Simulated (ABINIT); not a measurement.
Crystal: AgI (Iodargyrite).

```
I Ag
1.0
     4.59000    0.00000    0.00000
    -2.29500    3.97506    0.00000
     0.00000    0.00000    7.52000
I Ag
2 2
Direct
  0.33333 0.66667 0.50000
  0.66667 0.33333 0.00000
  0.33333 0.66667 0.13000
  0.66667 0.33333 0.63000
```

Base run:

```yaml
Program: ABINIT 10.8.3 (patched build)
Functional: PBE
Potentials_or_basis: JTH PAW PBE v2.0
Cutoff: 463 eV
k_mesh: 7 × 7 × 4
Occupations: fermi-dirac, width 0.05 eV
Spin: no spin polarisation
```

Its results: band gap on the k mesh 1.38 eV, direct; pressure 2.1 GPa; largest force 0.089 eV/Å.

Task: After a change of settings the same cell gave: band gap on the k mesh 1.82 eV, direct; pressure 1.2 GPa; largest force 0.088 eV/Å. Which change was it?
A. functional from PBE to LDA; potentials or basis from JTH PAW PBE v2.0 to JTH PAW LDA v2.0
B. functional from PBE to PBEsol; potentials or basis from JTH PAW PBE v2.0 to PseudoDojo NC SR PBEsol v0.4.1 standard; cutoff from 463 eV to 1116 eV; valence electrons from 36 to 52
C. functional from PBE to r2SCAN; cutoff from 463 eV to 544 eV; fine-grid cutoff from 925.187 eV to 1088.46 eV

Result: C.

Caveats: spin-orbit coupling is left out, which moves the levels of the heavy elements; the PAW data sets were made with another functional, which shifts forces and pressure a little (some runs).

Wall time of the runs with 4 atoms in the input: LDA band structure, 42 s; PBE band structure, 44 s; r2SCAN band structure, 2.5 min; PBEsol band structure, 5 min. They ran on 4 MPI ranks of Arm Neoverse V1. Launch command: `mpirun --bind-to none -np 4 abinit run.abi > log 2>&1`. Each time covers all that its run computed. The hosts were shared with other jobs.
